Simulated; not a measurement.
## SiO2: the effect of functional

The system is SiO2.

```
Si O
1.0
     4.23317    0.00000    0.00000
     0.00000    4.23317    0.00000
     0.00000    0.00000    2.69349
Si O
2 4
Cartesian
  0.0000 0.0000 0.0000
  2.1166 2.1166 1.3467
  3.4155 0.8177 1.3467
  1.2989 1.2989 0.0000
  0.8177 3.4155 1.3467
  2.9343 2.9343 0.0000
```

The cell comes from a database or a generator and needn't be the stable form of this composition.

Alike in all runs:

```yaml
Program: an electronic-structure code
Task: band structure
Potentials_or_basis: built-in PAW
k_mesh: 6 × 6 × 10
Occupations: fermi-dirac, width 0.05 eV
Spin: no spin polarisation
```

```tsv
functional	cutoff	gap on the mesh (eV)	pressure (GPa)	largest force (eV/Å)
LDA	420 eV (not typed: the program's choice for these potentials)	5.01	-14.1	0.14
PBEsol	420 eV (not typed: the program's choice for these potentials)	4.98	-6.7	0.04
r2SCAN	500 eV (not typed: the program's choice for these potentials)	?	?	?
```

Q: What does the run with functional r2SCAN give?

A: gap on the mesh 5.97 eV; pressure -9.6 GPa; largest force 0.10 eV/Å.

Caveats: the PAW data sets come from PBE, with cores solved anew for the run's functional, which leaves a small shift of forces and pressure.

Wall times with 6 atoms in the input: PBEsol band structure, 5.4 s on 2 threads of Arm Neoverse V1; LDA band structure, 8.8 s on one thread of Intel Xeon at 2.3 GHz; r2SCAN band structure, 11 s on 2 threads of Arm Neoverse V1. Each time covers all that its run computed. The hosts were shared with other jobs. The program was a development build.
